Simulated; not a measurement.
## HgTe: how the free axis answers a strain

HgTe, P3_121, a = 4.513 Å, c = 10.156 Å. This isn't the usual stable structure of the compound. The program: PBEsol, PAW, 420 eV, Γ-centred 12×12×4 mesh on 6 atoms, Gaussian smearing 0.02 eV; no spin polarisation. Series: biaxial strain in the a-b plane, c and atoms relaxed; x is the strain in per cent. y is the change of c in per cent of 10.156 Å.

```tsv
x (%)	y (%)
-3.0	2.76
-2.0	1.82
-1.0	0.91
0.0	0.00
1.0	-0.92
2.0	?
3.0	-2.68
```

Q: Fit y = c1 x + c2 x² to the other rows, say what c1 measures, and predict the missing y.

A: Least squares on the rows shown. y = −0.9066 x + 0.004098 x². With no stress along c, c1 = −2C13/C33 = -0.907. At x = 2.0 the fit asked for gives -1.80 %. The run gave -1.81 %, so the fit is 0.01 % too high, within twice the rms miss on the fitted rows (0.009 %).

Spin–orbit coupling is left out, which can shift energies with elements as heavy as these.

Cost: 14 of the runs behind this (inputs of 6 atoms) took 64 s to 3.1 min of wall time each (median 2 min), on one thread of Arm Neoverse V2 or Intel Xeon 6975P-C (Granite Rapids). The hosts were shared with other jobs. The program was a development build.
